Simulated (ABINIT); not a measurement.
TiClO:

```xyz
6
Lattice="3.3800 0.0000 0.0000 0.0000 3.7900 0.0000 0.0000 0.0000 8.0300" Properties=species:S:1:pos:R:3 pbc="T T T"
Ti    1.6900    0.0000    7.0503
Ti    0.0000    1.8950    0.9797
Cl    0.0000    0.0000    5.4604
Cl    1.6900    1.8950    2.5696
O     0.0000    0.0000    0.5220
O     1.6900    1.8950    7.5080
```

Base run:

```yaml
Program: ABINIT 10.8.3 (patched build)
Functional: LDA
Potentials_or_basis: PseudoDojo NC SR LDA v0.4.1 standard
Cutoff: 1143 eV
k_mesh: 6 × 5 × 3
Occupations: fermi-dirac, width 0.05 eV
Spin: no spin polarisation
```

Its results: band gap on the k mesh none (metal or under the smearing width); pressure -5.5 GPa; largest force 1.898 eV/Å.

Task: The run is repeated on the same cell with these changes: functional from LDA to PBEsol; potentials or basis from PseudoDojo NC SR LDA v0.4.1 standard to PseudoDojo NC SR PBEsol v0.4.1 standard; cutoff from 1143 eV to 1034 eV. What comes out?

Result: Band gap on the k mesh none (metal or under the smearing width); pressure -2.2 GPa; largest force 1.803 eV/Å.

Caveats: the cell's inner coordinates are idealised or old, which leaves forces on the atoms; semilocal functionals often make such compounds metallic where correlation or magnetic order opens a gap, which also shifts bond lengths; this functional lacks dispersion, which binds the layers, so the pressure and a relaxed spacing across them are unreliable (some runs).

Not every run made on this cell is shown here.

Wall-clock times with 6 atoms in the input: PBEsol single point, 5.7 min on 4 MPI ranks of Intel Xeon Platinum 8488C (Sapphire Rapids); LDA single point, 12 min on one thread of Arm Neoverse V1. Launch command of the longer: `abinit run.abi > log 2>&1`. The times give a sense of scale, and aren't a controlled comparison. The hosts were shared with other jobs.
